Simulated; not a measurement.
## CaF₂ (Fm-3m), symmetry broken, then relaxed

Method: DFT r2SCAN, scalar-relativistic, plane waves, PAW. Settings: plane waves to 500 eV, k-mesh 6×6×4 (Γ-centred), Gaussian smearing 0.05 eV. No spin polarisation. Energies are free energies at this smearing, counted from the undisturbed cell; pressure is positive in compression.

The undisturbed cell (relaxed at this level):

```yaml
crystal:
  lattice:
    - [0.00000, -2.71945, -2.71945]
    - [0.00000, 2.71945, -2.71945]
    - [5.43890, 0.00000, 0.00000]
  atoms:
    - { symbol: Ca, position: [0.50000, 0.50000, 0.50000] }
    - { symbol: Ca, position: [0.00000, 0.00000, 0.00000] }
    - { symbol: F, position: [0.00000, 0.50000, 0.75000] }
    - { symbol: F, position: [0.50000, 0.00000, 0.25000] }
    - { symbol: F, position: [0.00000, 0.50000, 0.25000] }
    - { symbol: F, position: [0.50000, 0.00000, 0.75000] }
```

The atoms are displaced (Å, in the unstrained cell):

```tsv
atom	ux	uy	uz
Ca1	0.000	-0.006	0.003
Ca2	-0.001	0.002	0.008
F3	0.006	0.011	-0.016
F4	-0.006	0.004	-0.001
F5	-0.005	0.003	0.010
F6	0.006	-0.014	-0.004
```

The cell is strained by (-0.0210, 0.0012, 0.0199, -0.0088, -0.0247, -0.0355) (xx, yy, zz, yz, xz, xy; engineering shear). Cell and atoms are then relaxed.

Does the relaxation return to the undisturbed structure?

Yes (up to a choice of domain or origin): same space group and volume, and an energy 0.0 meV/atom from it. The disturbance itself cost 8.7 meV/atom. The final space group reads Fm-3m (tolerance 0.05 Å) and the volume changes by 0.02 %.

Final structure:

```xyz
6
Lattice="-0.0009 -2.7197 -2.7194 0.0002 2.7195 -2.7192 5.4400 0.0010 0.0007" Properties=species:S:1:pos:R:3 pbc="T T T"
Ca    2.7197    0.0004   -2.7190
Ca    5.4393    0.0008   -5.4379
F     4.0801    1.3604   -1.3592
F     1.3595   -1.3597   -1.3597
F     1.3593   -1.3597   -4.0787
F     4.0797    1.3605   -4.0783
```

The relaxation, step by step (energy from the first step; small jumps at an unchanged geometry come where the plane waves are selected anew for the new cell):

```tsv
step	ΔE (meV/atom)	largest force component (eV/Å)	pressure (GPa)
1	0.0	0.178	0.31
2	-5.9	0.062	0.08
3	-8.8	0.002	0.03
4	-8.8	0.000	0.00
5	-8.7	0.000	-0.01
```

Frames along the relaxation (Å, eV/Å):

```xyz
6
Lattice="0.082 -2.711 -2.761 -0.015 2.735 -2.785 5.325 -0.097 -0.067" Properties=species:S:1:pos:R:3:forces:R:3 pbc="T T T" step=1
Ca    2.696   -0.043   -2.804    0.008    0.042   -0.010
Ca   -0.001    0.002    0.008    0.004   -0.015   -0.077
F     3.992    1.306   -1.460   -0.021   -0.025    0.178
F     1.366   -1.375   -1.398    0.111    0.068    0.151
F     1.401   -1.365   -4.161    0.004   -0.090   -0.141
F     4.041   -1.442   -1.436   -0.106    0.019   -0.100
6
Lattice="0.052 -2.714 -2.681 -0.018 2.729 -2.696 5.499 -0.067 -0.031" Properties=species:S:1:pos:R:3:forces:R:3 pbc="T T T" step=2
Ca    2.766   -0.029   -2.706    0.010    0.022    0.005
Ca    0.000    0.000    0.010   -0.002   -0.003   -0.062
F     4.114    1.309   -1.373    0.041    0.061    0.061
F     1.402   -1.371   -1.343    0.003    0.031    0.058
F     1.420   -1.365   -4.036   -0.050   -0.049   -0.055
F     4.148   -1.404   -1.375   -0.002   -0.062   -0.007
6
Lattice="0.002 -2.718 -2.717 -0.001 2.720 -2.719 5.441 -0.003 -0.002" Properties=species:S:1:pos:R:3:forces:R:3 pbc="T T T" step=3
Ca    2.721   -0.001   -2.719    0.000    0.001    0.000
Ca    0.000    0.000    0.000    0.001    0.000   -0.002
F     4.081    1.358   -1.361    0.000    0.001    0.001
F     1.362   -1.360   -1.358    0.000    0.000    0.000
F     1.362   -1.359   -4.077   -0.001   -0.001    0.000
F     4.082   -1.362   -1.361    0.000    0.000    0.002
6
Lattice="-0.001 -2.720 -2.719 0.000 2.719 -2.719 5.440 0.001 0.001" Properties=species:S:1:pos:R:3:forces:R:3 pbc="T T T" step=4
Ca    2.720    0.000   -2.719    0.000    0.000    0.000
Ca    0.000    0.000    0.000    0.000    0.000    0.000
F     4.080    1.360   -1.359    0.000    0.000    0.000
F     1.359   -1.360   -1.360    0.000    0.000    0.000
F     1.359   -1.360   -4.079    0.000    0.000    0.000
F     4.080   -1.359   -1.359    0.000    0.000    0.000
6
Lattice="-0.001 -2.720 -2.719 0.000 2.719 -2.719 5.440 0.001 0.001" Properties=species:S:1:pos:R:3:forces:R:3 pbc="T T T" step=5
Ca    2.720    0.000   -2.719    0.000    0.000    0.000
Ca    0.000    0.000    0.000    0.000    0.000    0.000
F     4.080    1.360   -1.359    0.000    0.000    0.000
F     1.359   -1.360   -1.360    0.000    0.000    0.000
F     1.359   -1.360   -4.079    0.000    0.000    0.000
F     4.080   -1.359   -1.359    0.000    0.000    0.000
```

Wall time of the runs with 6 atoms in the input, where recorded: r2SCAN single point (2 runs), 2.5 to 7.2 s each; r2SCAN cell relaxation, 39 s. They ran on 2 threads of Intel Xeon 6975P-C (Granite Rapids). Launch command: `dft run input.yaml --threads 2 --pin off --max-ram 5120MiB --backend cpu --events-out ev --progress --plain --runs-dir out`. This isn't a like-for-like benchmark. The hosts were shared, and the program was a development build.
